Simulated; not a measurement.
Relaxed bulk ScCl:

```cif
data_structure
_symmetry_space_group_name_H-M 'R-3m:H'
_symmetry_Int_Tables_number 166
_cell_length_a 3.4615
_cell_length_b 3.4615
_cell_length_c 26.3773
_cell_angle_alpha 90.000
_cell_angle_beta 90.000
_cell_angle_gamma 120.000
_cell_volume 273.70
loop_
_atom_site_label
_atom_site_type_symbol
_atom_site_symmetry_multiplicity
_atom_site_Wyckoff_symbol
_atom_site_fract_x
_atom_site_fract_y
_atom_site_fract_z
_atom_site_occupancy
Sc1 Sc 6 c 0.33333 0.66667 0.88118 1
Cl1 Cl 6 c 0.66667 0.33333 0.72432 1
```

Miller indices refer to the conventional cell of R-3m (No. 166), a = 3.461 Å, b = 3.461 Å, c = 26.377 Å, α = 90.00°, β = 90.00°, γ = 120.00°.

The (001) slab of 8 planes, 14.5 Å thick with 15 Å of vacuum as cut; outer planes Cl (top) and Cl (bottom).

All numbers below come from DFT PBE+D3(BJ), scalar-relativistic, plane waves, PAW. Plane waves to 420 eV, a k mesh through Γ of 12×12×1 on the computed 8-atom cell and Gaussian smearing (0.10 eV); no spin polarisation. A dipole correction removes the field between periodic images along c.

With the atoms at the bulk's places:

| Quantity | Value |
| --- | --- |
| Surface energy (mean of both faces) | 0.14 J/m² |
| Work function | 4.52 eV |

(1) What changes when all atoms relax within this surface cell and its symmetry?

Spin polarisation was left out, and a magnetic state may lie lower.

Answers

(1) The energy changes by under 0.001 J/m² a face, and the largest move is 0.02 Å.

```json
{"Surface energy (mean of both faces)": "0.14 J/m²", "Work function": "4.55 eV"}
```

```json
{"plane (bottom to top)": "1", "atoms": "Cl", "spacing to next, bulk (Å)": "1.613", "relaxed (Å)": "1.622", "change (%)": "+0.6"}
{"plane (bottom to top)": "2", "atoms": "Sc", "spacing to next, bulk (Å)": "2.524", "relaxed (Å)": "2.524", "change (%)": "0.0"}
{"plane (bottom to top)": "3", "atoms": "Sc", "spacing to next, bulk (Å)": "1.613", "relaxed (Å)": "1.612", "change (%)": "-0.1"}
{"plane (bottom to top)": "4", "atoms": "Cl", "spacing to next, bulk (Å)": "3.042", "relaxed (Å)": "3.059", "change (%)": "+0.6"}
{"plane (bottom to top)": "5", "atoms": "Cl", "spacing to next, bulk (Å)": "1.613", "relaxed (Å)": "1.612", "change (%)": "-0.1"}
{"plane (bottom to top)": "6", "atoms": "Sc", "spacing to next, bulk (Å)": "2.524", "relaxed (Å)": "2.524", "change (%)": "0.0"}
{"plane (bottom to top)": "7", "atoms": "Sc", "spacing to next, bulk (Å)": "1.613", "relaxed (Å)": "1.622", "change (%)": "+0.6"}
{"plane (bottom to top)": "8", "atoms": "Cl", "spacing to next, bulk (Å)": "", "relaxed (Å)": "", "change (%)": ""}
```

Wall time of the runs, where recorded: PBE+D3(BJ) single point (2 runs, 4 to 8 atoms), 22 to 25 s each on one thread (processor not recorded); PBE+D3(BJ) cell relaxation (4 atoms), 71 s on 2 threads of Arm Neoverse V1; PBE+D3(BJ) relaxation (8 atoms), 90 s on one thread (processor not recorded). The times give a sense of scale, and aren't a controlled comparison. Some hosts were shared with other jobs. The program was a development build.
